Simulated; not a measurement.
Crystal: MoIr.

```
Ir Mo
1.0
     2.79205    0.00000    0.00000
    -1.39603    2.41799    0.00000
     0.00000    0.00000    4.46992
Ir Mo
1 1
Direct
  0.33333 0.66667 0.50000
  0.00000 0.00000 0.00000
```

The cell comes from a database or a generator and needn't be the stable form of this composition.

```yaml
Program: an electronic-structure code
Task: relaxation of cell and atoms
Functional: B3LYP
Potentials_or_basis: built-in PAW
Cutoff: "420 eV (not typed: the program's choice for these potentials)"
k_mesh: 6 × 6 × 3
Occupations: fermi-dirac, width 0.05 eV
Spin: no spin polarisation
```

At the start: volume 15.09 Å³/atom.

How do energy, volume and symmetry change on relaxing?

It ends after 5 steps and the volume is 15.21 Å³/atom (+0.8 %); space group P-6m2 (No. 187, to 0.05 Å).

Step by step:
```csv
step,energy change (eV),largest force (eV/Å),volume (Å³)
1,0.0000,0.0000,30.18
2,-0.0070,0.0000,30.43
3,-0.0070,0.0000,30.41
4,-0.0070,0.0000,30.41
5,-0.0071,0.0000,30.41
```

Final structure:
```cif
data_structure
_symmetry_space_group_name_H-M 'P 1'
_symmetry_Int_Tables_number 1
_cell_length_a 2.8117
_cell_length_b 2.8117
_cell_length_c 4.4424
_cell_angle_alpha 90.000
_cell_angle_beta 90.000
_cell_angle_gamma 120.000
_cell_volume 30.41
loop_
_atom_site_label
_atom_site_type_symbol
_atom_site_fract_x
_atom_site_fract_y
_atom_site_fract_z
_atom_site_occupancy
Ir1 Ir 0.33333 0.66667 0.50000 1
Mo1 Mo 0.00000 0.00000 0.00000 1
```

Caveat: the k mesh is coarse (spacing up to 0.47 Å⁻¹), so the values aren't converged, least of all with exact exchange; the plane-wave basis is chosen anew once the cell has moved, so the energies of steps on either side of that aren't comparable; the PAW data sets come from PBE, with cores solved anew for the run's functional, which leaves a small shift of forces and pressure.

The B3LYP cell relaxation behind this (2 atoms in its input) took 61 s on 2 threads of Arm Neoverse V1, with a peak memory of 0.8 GiB. Launch command: `dft run input.yaml --threads 2 --pin off --max-ram 5632MiB --backend cpu --events-out ev --progress --plain --runs-dir out`. The host was shared, so the time is rough. The program was a development build.
